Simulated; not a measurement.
# ScCuO2: relaxing cell and atoms, part 2 of 2

The start is ScCuO2, a database structure at a slightly changed volume. Where does it settle when we relax cell and atoms, and what is it like there?

DFT, r2SCAN, with U_eff = 5.42 eV on Cu d, no spin polarisation, plane waves, PAW. Relaxing cell and atoms.

### 3 More of the same log

The log, continued:

```text
SCF iter   4: F=-19826.963100 eV  HF=-19826.963103 eV  |F-HF|=2.99e-6  |Δ(HF+E_count)|=   7.97e-6  Δρ=7.41e-5  dr2=3.26e-6  dr2_τ=5.51e-7  ethr=2.92e-8  ⟨swp⟩=2.0  Hψ=3534  notcnv=0
SCF iter   5: F=-19826.963103 eV  HF=-19826.963103 eV  |F-HF|=1.29e-7  |Δ(HF+E_count)|=   7.36e-8  Δρ=3.05e-5  dr2=8.06e-7  dr2_τ=1.67e-8  ethr=9.52e-10  ⟨swp⟩=9.6  Hψ=15263  notcnv=0
SCF iter   6: F=-19826.963103 eV  HF=-19826.963103 eV  |F-HF|=1.38e-8  |Δ(HF+E_count)|=   2.24e-7  Δρ=8.95e-6  dr2=4.05e-8  dr2_τ=3.90e-9  ethr=9.52e-10  ⟨swp⟩=9.0  Hψ=13826  notcnv=0
SCF 3 converged in 6 iterations: F = -19826.963103 eV  dr2 = 4.05e-8
  Residual-converged pass: ⟨swp⟩=1.0  Hψ=2091  notcnv=0  max |occ|·‖R‖ = 7.0e-9 eV (tolerance 1.0e-8 eV)  dr2=4.05e-8  dr2_τ=3.90e-9  dr2_onsite=2.94e-8  max |Δocc| = 8.7e-15
relax step   3: F+E_penalty+E_count = -19826.96310299 eV  Δ(F+E_penalty+E_count) = -3.702e-3 eV  max|allowed force component| = 7.009e-3 eV/Å  Δτ_max = 0.0055 Å  P = +0.062 GPa  Ω = 102.349 Å³  energy of the carried Pulay correction = +4.990e-4 eV  (6 SCF iters, dr2 threshold 8.00e-7 eV, accepted)
Crystal: 8 atoms, lattice volume = 102.350 Å³
iter 1 solved again at ethr=8.04e-9 eV; its pass at ethr=3.10e-3 eV (dr2=6.75e-6 eV) is discarded
SCF iter   1: F=-19826.963139 eV  HF=-19826.963089 eV  |F-HF|=5.00e-5  |Δ(HF+E_count)|=         —  Δρ=1.29e-4  dr2=6.69e-6  dr2_τ=2.26e-4  ethr=8.04e-9  ⟨swp⟩=3.2  Hψ=8994  notcnv=0
preconditioner: auto → Resta (q_TF=auto, 2.640 Å⁻¹)  ε∞=5.1  [insulator: Δε(μ)=3.431 eV  Ē_g=14.542 eV  σ=0.100 eV  W_gap=1.00  n_scr=38 (ndim 8)  ℏωp=29.4 eV  f_vac=0.024  D(μ)=0.00/eV (n_scr^D=0)  ε∞_Penn≈5.1]
SCF iter   2: F=-19826.963143 eV  HF=-19826.963143 eV  |F-HF|=3.14e-7  |Δ(HF+E_count)|=   5.43e-5  Δρ=8.40e-5  dr2=2.81e-6  dr2_τ=2.79e-7  ethr=7.96e-9  ⟨swp⟩=2.0  Hψ=3534  notcnv=0
SCF iter   3: F=-19826.963143 eV  HF=-19826.963144 eV  |F-HF|=6.83e-7  |Δ(HF+E_count)|=   9.54e-7  Δρ=3.53e-5  dr2=6.72e-7  dr2_τ=4.54e-8  ethr=3.35e-9  ⟨swp⟩=2.0  Hψ=2762  notcnv=0
SCF iter   4: F=-19826.963144 eV  HF=-19826.963144 eV  |F-HF|=6.92e-7  |Δ(HF+E_count)|=   1.28e-7  Δρ=3.22e-5  dr2=6.28e-7  dr2_τ=2.30e-8  ethr=8.00e-10  ⟨swp⟩=2.0  Hψ=3534  notcnv=0
SCF iter   5: F=-19826.963144 eV  HF=-19826.963144 eV  |F-HF|=1.71e-8  |Δ(HF+E_count)|=   1.17e-7  Δρ=6.97e-6  dr2=3.33e-8  dr2_τ=2.03e-9  ethr=1.06e-10  ⟨swp⟩=5.9  Hψ=11554  notcnv=0
SCF 4 converged in 5 iterations: F = -19826.963144 eV  dr2 = 3.33e-8
relax step   4: F+E_penalty+E_count = -19826.96314408 eV  Δ(F+E_penalty+E_count) = -4.109e-5 eV  max|allowed force component| = 4.932e-3 eV/Å  Δτ_max = 0.0010 Å  P = +0.000 GPa  Ω = 102.350 Å³  energy of the carried Pulay correction = +4.978e-4 eV  (5 SCF iters, dr2 threshold 8.94e-8 eV, accepted)
Initial wavefunctions: pseudopotential atomic-orbital guess (no wavefunctions were taken with the density)
iter 1 solved again at ethr=5.28e-8 eV; its pass at ethr=3.10e-3 eV (dr2=4.44e-5 eV) is discarded
SCF iter   1: F=-19826.962723 eV  HF=-19826.962720 eV  |F-HF|=2.44e-6  |Δ(HF+E_count)|=         —  Δρ=4.00e-5  dr2=1.32e-7  dr2_τ=5.71e-7  ethr=5.28e-8  ⟨swp⟩=3.1  Hψ=11641  notcnv=0
preconditioner: auto → Resta (q_TF=auto, 2.640 Å⁻¹)  ε∞=5.1  [insulator: Δε(μ)=3.430 eV  Ē_g=14.542 eV  σ=0.100 eV  W_gap=1.00  n_scr=38 (ndim 8)  ℏωp=29.4 eV  f_vac=0.024  D(μ)=0.00/eV (n_scr^D=0)  ε∞_Penn≈5.1]
SCF iter   2: F=-19826.962722 eV  HF=-19826.962721 eV  |F-HF|=5.20e-7  |Δ(HF+E_count)|=   1.20e-6  Δρ=2.63e-5  dr2=1.99e-7  dr2_τ=1.08e-7  ethr=1.57e-10  ⟨swp⟩=2.0  Hψ=3535  notcnv=0
SCF iter   3: F=-19826.962722 eV  HF=-19826.962722 eV  |F-HF|=6.52e-8  |Δ(HF+E_count)|=   5.05e-7  Δρ=1.16e-5  dr2=2.97e-8  dr2_τ=2.40e-8  ethr=1.57e-10  ⟨swp⟩=2.0  Hψ=3534  notcnv=0
SCF iter   4: F=-19826.962722 eV  HF=-19826.962722 eV  |F-HF|=2.06e-9  |Δ(HF+E_count)|=   1.13e-7  Δρ=1.24e-6  dr2=9.76e-10  dr2_τ=2.29e-10  ethr=3.53e-11  ⟨swp⟩=2.0  Hψ=3534  notcnv=0
SCF iter   5: F=-19826.962722 eV  HF=-19826.962722 eV  |F-HF|=5.09e-11  |Δ(HF+E_count)|=   2.44e-9  Δρ=9.68e-7  dr2=5.41e-10  dr2_τ=3.95e-11  ethr=1.16e-12  ⟨swp⟩=2.0  Hψ=3534  notcnv=0
SCF iter   6: F=-19826.962722 eV  HF=-19826.962722 eV  |F-HF|=6.18e-11  |Δ(HF+E_count)|=  1.82e-10  Δρ=3.86e-7  dr2=1.25e-10  dr2_τ=1.92e-11  ethr=1.00e-12  ⟨swp⟩=2.0  Hψ=2774  notcnv=0
SCF iter   7: F=-19826.962722 eV  HF=-19826.962722 eV  |F-HF|=0.00e0  |Δ(HF+E_count)|=  7.28e-12  Δρ=1.28e-7  dr2=1.19e-11  dr2_τ=1.05e-12  ethr=1.00e-12  ⟨swp⟩=5.2  Hψ=7998  notcnv=0
SCF 5 converged in 7 iterations: F = -19826.962722 eV  dr2 = 1.19e-11
relax step   5: F+E_penalty+E_count = -19826.96272196 eV  Δ(F+E_penalty+E_count) = +4.221e-4 eV  max|allowed force component| = 4.899e-3 eV/Å  Δτ_max = 0.0000 Å  P = -0.001 GPa  Ω = 102.350 Å³  stress off target by 3.34e-2 GPa  SCF on the basis re-selected at this cell (its energy is not comparable with the rows above)  (7 SCF iters)
basis re-selected at this cell: Δ(F+E_penalty+E_count) = +4.221e-4 eV, ΔP = -0.001 GPa vs the last step (what re-selecting the basis moved, of the pressure what is left beyond the Pulay correction that the steps carried, after the strain that the cell walked since its last selection, with what the two solves' SCF thresholds leave and, on support functions, any second-order correction that the steps lacked; it is no measure of the basis error at this ecutwfc). This SCF's stress stands 3.34e-2 GPa from its target on what of the cell is left free (relax.cell.stress_tol is 5.00e-2 GPa) and its largest allowed force component is 4.90e-3 eV/Å (relax.f_tol is 3.00e-2 eV/Å): within both
SCF converged after 7 iterations
Free energy (F): -19826.962722 eV
Harris-Foulkes:  -19826.962722 eV  (|F-HF|=0.00e0)
Internal energy: -19826.962722 eV  (E = F + TS)
E sigma→0 (E₀):  -19826.962722 eV
Entropy (-TS):   -0.000000 eV (-0.000 meV/atom)
Fermi energy:    10.110345 eV
--- Per-component energies (eV) ---
  E_band       = -1381.195570
  E_kinetic    = 1834.403325
  E_local      = -13243.274693  (includes V_loc(G=0)·N_el)
  E_nonlocal   = 1159.152679
  E_hartree    = 5608.670722
  E_xc         = -662.649413
  E_vxc        = -956.113158  (∫ρ·V_xc dr)
  E_hubbard    = 1.156999  (on-site DFT+U / exact-exchange correction)
  E_vhub       = -50.606918  (the Hubbard potential's part of the band-sum identity)
  E_paw        = -5941.824658  (= ΣΔE_a)
  E_vpaw       = -1405.448159  (= ΣTr[D̂ρ^β])
  E_aug_tail   = 0.004314  (compensation charges beyond the density's cutoff)
  E_vtau       = 63.345217  (kinetic-family band-sum trace: ∫τ·v_τ [+ j·A + Jᵃ·Aᵃ] dr)
  E_ewald      = -8581.395033
  E_core_change = -1.206963  (= ΣΔE_core)
  E_smearing   = -0.000000  (= −TS)
  E_closure    = -0.000000  (closes the sum)
  Σ components = -19826.962722   (vs F -19826.962722, Δ=0.00e0)
--- Forces (eV/Å), atoms counted from 1 ---
  atom   1  Cu    -0.00000000     0.00000000     0.00000000
  atom   2  Cu     0.00000000    -0.00000000    -0.00000000
  atom   3  Sc     0.00000000     0.00000000     0.00000000
  atom   4  Sc     0.00000000    -0.00000000     0.00000000
  atom   5  O      0.00000000    -0.00000000    -0.00489896
  atom   6  O      0.00000000     0.00000000    -0.00489896
  atom   7  O      0.00000000    -0.00000000     0.00489896
  atom   8  O      0.00000000     0.00000000     0.00489896
  max |Σ_I F_I| component: 6.94e-18 eV/Å
--- Stress (GPa, compression-positive) ---
        0.015581       0.000000       0.000000
        0.000000       0.015581       0.000000
        0.000000       0.000000      -0.033373
  P = ⅓ Tr σ = -0.0007 GPa (-0.007 kbar)
--- Band table (eV; the first three rows and the last of 38) ---
  k-point 0: bands = ["-105.0080", "-105.0080", "-60.9096", "-60.9096", "-60.8564", "-60.8564", "-60.8564", "-60.8564", "-41.5489", "-41.5479", "-19.3782", "-19.3744", "-18.9793", "-18.9793", "-18.9793", "-18.9793", "-10.5826", "-10.3947", "-9.5008", "-9.2650", "2.4458", "3.7669", "4.1303", "4.2790", "4.2790", "4.8321", "4.8321", "5.1810", "5.1810", "5.5640", "5.6224", "5.7171", "5.7171", "5.7182", "5.7182", "5.9594", "6.5717", "6.5717", "6.9491", "6.9491", "7.9007", "7.9007", "11.7178", "12.9660", "12.9660", "12.9770", "12.9770", "13.1690", "13.5090", "13.8281", "15.6678"]
  k-point 1: bands = ["-105.0080", "-105.0080", "-60.9096", "-60.9096", "-60.8564", "-60.8564", "-60.8564", "-60.8564", "-41.5484", "-41.5484", "-19.3763", "-19.3763", "-18.9793", "-18.9793", "-18.9793", "-18.9793", "-10.4982", "-10.4982", "-9.3738", "-9.3738", "2.8561", "2.8561", "4.4553", "4.4553", "4.4553", "4.4553", "5.2538", "5.2538", "5.6121", "5.6121", "5.7172", "5.7172", "5.7172", "5.7172", "5.8232", "5.8232", "5.8232", "5.8232", "7.5778", "7.5778", "7.5778", "7.5778", "12.3805", "12.3805", "12.9719", "12.9719", "12.9719", "12.9719", "13.6650", "13.6650", "16.0737"]
  k-point 2: bands = ["-105.0080", "-105.0079", "-60.9096", "-60.9096", "-60.8567", "-60.8567", "-60.8565", "-60.8565", "-41.5446", "-41.5437", "-19.3657", "-19.3623", "-19.0271", "-19.0268", "-18.9866", "-18.9866", "-10.5126", "-10.3234", "-9.5309", "-9.2981", "2.5141", "3.8400", "3.9068", "4.1678", "4.3024", "4.8747", "4.9970", "5.0746", "5.1566", "5.5909", "5.6872", "5.7001", "5.7435", "5.7486", "5.8440", "5.9795", "6.5920", "6.6834", "6.7857", "6.8805", "7.7665", "7.8481", "11.8290", "12.7638", "12.9583", "13.0651", "13.0798", "13.2336", "13.5507", "13.8227", "15.7474"]
  k-point 37: bands = ["-105.0074", "-105.0074", "-60.9092", "-60.9092", "-60.8596", "-60.8596", "-60.8596", "-60.8596", "-41.4763", "-41.4763", "-19.4163", "-19.4163", "-19.4145", "-19.4145", "-19.1612", "-19.1612", "-9.7188", "-9.7188", "-9.5128", "-9.5128", "3.4897", "3.4897", "4.0486", "4.0486", "4.1572", "4.1572", "4.4468", "4.4468", "5.2236", "5.2236", "5.4618", "5.4618", "5.8996", "5.8996", "6.0070", "6.0070", "6.7998", "6.7998", "7.3900", "7.3900", "8.2876", "8.2876", "12.7066", "12.7066", "13.6586", "13.6586", "13.7238", "13.7238", "14.6712", "14.6712", "15.3197"]
Occupation matrices written to <dir>
--- Relaxed structure (4 steps of the walk, 4 accepted, 1 SCFs on fresh bases) ---
  F+E_penalty+E_count = -19826.96272196 eV   max|allowed force component| = 4.899e-3 eV/Å   (the final SCF, on the basis selected at the relaxed cell)
  cell:  # Å, volume = 102.3504 Å³
    - [3.206901081055326, 2.8694459186585367e-9, 0.0]
    - [-1.603450543012676, 2.7772578021829686, 0.0]
    - [0.0, 0.0, 11.49179046961704]
  atoms:
    - { symbol: Cu, position: [0.3333333333333334, 0.6666666666666665, 0.24999999999999997] }
    - { symbol: Cu, position: [0.6666666666666666, 0.33333333333333326, 0.75] }
    - { symbol: Sc, position: [2.6020852139652106e-17, 5.204170427930421e-18, 2.3706689035920917e-21] }
    - { symbol: Sc, position: [2.6020852139652106e-17, 5.204170427930421e-18, 0.49999999999999994] }
    - { symbol: O, position: [0.3333333333333334, 0.6666666666666665, 0.08879940314354988] }
    - { symbol: O, position: [0.6666666666666666, 0.33333333333333326, 0.5887994031435498] }
    - { symbol: O, position: [0.3333333333333334, 0.6666666666666665, 0.4112005968564501] }
    - { symbol: O, position: [0.6666666666666666, 0.33333333333333326, 0.91120059685645] }
--- Löwdin populations: 8 sites ---
  site symbol       q [e]
     0     Cu     18.4205
     1     Cu     18.4205
     2     Sc      9.7787
     3     Sc      9.7787
     4      O      6.8366
     5      O      6.8366
     6      O      6.8366
     7      O      6.8366
  spilling = 0.003041 (of n_electrons = 84.000000)
--- Bader charges: 8 sites ---
  site symbol  charge [e]  shift [e]
     0     Cu      0.5600     0.0050
     1     Cu      0.5600     0.0050
     2     Sc      2.0995     0.0008
     3     Sc      2.0996     0.0008
     4      O     -1.3298     0.0029
     5      O     -1.3298     0.0029
     6      O     -1.3298     0.0029
     7      O     -1.3298     0.0029
  estimated error of the sums over rays = 3.4e-4 e
```

Wall time 2 min (2 threads of Arm Neoverse V1, shared host); peak memory 0.92 GiB.

The steps of the relaxation:

```
step  energy from step 1 (eV/cell)  largest force component (eV/Å)  pressure (GPa)  volume (Å³)
   1                        0.0000                          0.3979           -0.75       103.06
   2                       -0.0138                          0.1886            0.38       102.17
   3                       -0.0175                          0.0070            0.06       102.35
   4                       -0.0175                          0.0049            0.00       102.35
   5                       -0.0171                          0.0049            0.00       102.35
```

Step 1 is the start. Step 5 repeats the geometry before on a plane-wave basis chosen anew for that cell, so the energy can jump there without any move; the table keeps such jumps.

| input's cell | before | after | change |
| --- | --- | --- | --- |
| a (Å) | 3.226 | 3.207 | -0.6 % |
| b (Å) | 3.226 | 3.207 | -0.6 % |
| c (Å) | 11.434 | 11.492 | +0.5 % |
| volume (Å³/atom) | 12.88 | 12.79 | -0.7 % |

The largest move, 0.01 Å, apart from the change of the cell, is shared by several atoms, O8 among them.

### 4 Total and projected density of states

Counts of states in windows (eV from the Fermi level; tetrahedra), total and projected:

```
from    to  total  Cu d   O p  Sc d
-8.0  -7.0   0.67  0.11  0.43  0.07
-7.0  -6.0   6.80  1.79  4.07  0.56
-6.0  -5.0   8.29  2.46  4.82  0.72
-5.0  -4.0  14.13  7.92  5.23  0.53
-4.0  -3.0   6.61  3.70  2.32  0.32
-3.0  -2.0   6.37  2.75  3.00  0.20
-2.0  -1.0   1.13  0.68  0.27  0.03
-1.0   0.0   0.00  0.00  0.00  0.00
 0.0   1.0   0.00  0.00  0.00  0.00
 1.0   2.0   0.37  0.02  0.03  0.15
 2.0   3.0   5.09  0.23  0.48  2.75
 3.0   4.0   9.09  0.09  0.82  7.12
```

On the mesh the valence top lies at -1.82 eV and the conduction bottom at 1.61 eV on this scale.

### 5 Charges

Gathered by element (positive charge: electrons given up): Löwdin charges also hold the electrons that the projection spills.

```
element  atoms  Bader charge (e)  Bader volume (Å³)  Löwdin charge (e)
     Cu      2             +0.56               16.4              +0.58
     Sc      2             +2.10                8.4              +1.22
      O      4             -1.33               13.2              -0.84
```

The Löwdin projection spills 0.3 % of the electrons and depends on the orbitals chosen; where it disagrees with Bader's partition, neither is an observable.

Occupation eigenvalues of the Hubbard shells:

```
atom  shell  spin               eigenvalues
 Cu1      d  each  0.89 1.00 1.00 1.00 1.00
 Cu2      d  each  0.89 1.00 1.00 1.00 1.00
```

### 6 Fields in real space

Maps in the plane spanned by a and b at height 0.750 along c (axes of the input's cell), one cell: a runs left to right (10 points from zero), b bottom to top (10 points), 120° apart. Inside the augmentation spheres the fields are the smooth ones.

Valence density. Ten steps from '0' (0.05 e/Å³) to '9' (50.40 e/Å³), finer at the low end (step k begins (100^(k/10) - 1)/99 of the way up):
```
0000000000
0000000000
0000000000
0000000222
1000013663
0000038983
0000269962
0000268620
0000233200
0000010000
```

ELF. Values, 10 rows by 10 columns:
```
0.09 0.08 0.10 0.14 0.16 0.16 0.14 0.10 0.08 0.09
0.14 0.10 0.08 0.09 0.10 0.09 0.08 0.10 0.14 0.15
0.17 0.14 0.09 0.07 0.07 0.09 0.14 0.17 0.18 0.18
0.18 0.16 0.10 0.07 0.10 0.16 0.18 0.21 0.22 0.21
0.19 0.16 0.09 0.09 0.16 0.19 0.24 0.37 0.37 0.24
0.18 0.14 0.08 0.14 0.18 0.24 0.57 0.86 0.57 0.24
0.17 0.10 0.10 0.17 0.21 0.37 0.86 0.86 0.37 0.21
0.14 0.08 0.14 0.18 0.22 0.37 0.57 0.37 0.22 0.18
0.09 0.09 0.15 0.18 0.21 0.24 0.24 0.21 0.18 0.15
0.08 0.09 0.14 0.17 0.18 0.19 0.18 0.17 0.14 0.09
```

Atoms within 0.2 Å of the plane, in fractions of a and b: Cu at (0.67, 0.33).

Along short contacts, where the density is least:

```
contact  length (Å)  minimum at (fraction)  density (e/Å³)   ELF
 Cu1–O5       1.853   deep in a PAW sphere               –     –
 Sc3–O5       2.114                   0.50           0.485  0.15
```

### 7 Outcome

This closing draws on all 2 parts.

| quantity | value |
| --- | --- |
| moves | 3 |
| energy gained | 2.2 meV/atom |
| largest move | 0.01 Å (O) |
| space group (0.01 Å), before / after | P6_3/mmc / P6_3/mmc |
| cell | a = 3.207 Å, b = 3.207 Å, c = 11.492 Å, α = 90.00°, β = 90.00°, γ = 120.00° |
| volume | 12.79 Å³/atom (-0.7 %) |
| pressure at the end | 0.00 GPa |
| gap (mesh) | 3.43 eV, indirect |
| least direct gap | 3.61 eV |
| Bader charges | Cu +0.56, Sc +2.10, O -1.33 e |

What this shows: The volume shrank by 0.7 %, and the largest move of an atom is 0.01 Å apart from the change of the cell; the energy fell by 2.2 meV per atom. With 24 symmetry operations imposed, the end may be a saddle point towards distortions that break them. The levels show a gap of 3.43 eV, with the least direct gap at 3.61 eV; within 0.7 eV of the edges the states project mainly on Cu d (53 %), O p (30 %) and Cu s (12 %) below and Sc d (38 %) and Cu s (24 %) above. Sc loses most charge (+2.10 e on average) and O gains most (-1.33 e).
